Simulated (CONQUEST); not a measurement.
GaAs under changes of volume

One of the cells (22.590 Å³/atom); the others are scaled copies at fixed shape and fractional positions:

```xyz
4
Lattice="3.9978 0.0000 0.0000 0.0000 3.9978 0.0000 0.0000 0.0000 5.6537" Properties=species:S:1:pos:R:3 pbc="T T T"
As    0.0000    1.9989    1.4134
As    1.9989    0.0000    4.2403
Ga    0.0000    0.0000    0.0000
Ga    1.9989    1.9989    2.8268
```

| Item | Value |
| --- | --- |
| Program | CONQUEST 1.3 |
| Functional | PBE |
| Potentials or basis | PseudoDojo NC PBE, DZP, grid of 40 × 40 × 60 points |
| k mesh | 7 × 7 × 5 |
| Occupations | fermi-dirac, width 0.05 eV |
| Spin | no spin polarisation |

```tsv
volume (Å³/atom)	energy over the lowest point (meV/atom)	pressure (GPa)	gap on the mesh (eV)
21.234	72.52	9.7	1.07
21.686	48.00	7.7	0.89
22.138	?	?	?
22.590	15.98	3.9	0.55
23.041	7.06	2.5	0.39
23.493	1.68	1.3	0.24
23.945	0.00	0.0	0.10
```

Question: What does the run at 22.138 Å³/atom give?

Answer: Energy over the lowest point 29.16 meV/atom; pressure 5.6 GPa; gap on the mesh 0.72 eV.

Worked out: A Birch-Murnaghan fit of order 3 (a polynomial in V^(-2/3)) to the other rows has its minimum at 24.00 Å³/atom, just outside them, with B0 = V·E''(V) = 53 GPa and B' = 6.8. It gives 29.45 meV/atom at 22.138 Å³/atom, against the run's 29.16, and -dE/dV = 5.6 GPa, against 5.6.

Energies are extrapolated to zero smearing.

Caveats: an odd mesh through Γ misses points on the zone boundary, where band edges often lie; the basis of atomic orbitals isn't converged, which shifts pressures, moduli and gaps; the run breaks the cell's symmetry a little. Spin-orbit coupling on As, Ga is left out.

Cost: 7 timed runs behind this (PBE equation of state) took 45 to 55 s of wall time each (median 49 s), on one thread of AMD EPYC 9R45 (Zen 5). Launch command: `Conquest`. The hosts were shared with other jobs, which can slow a run.
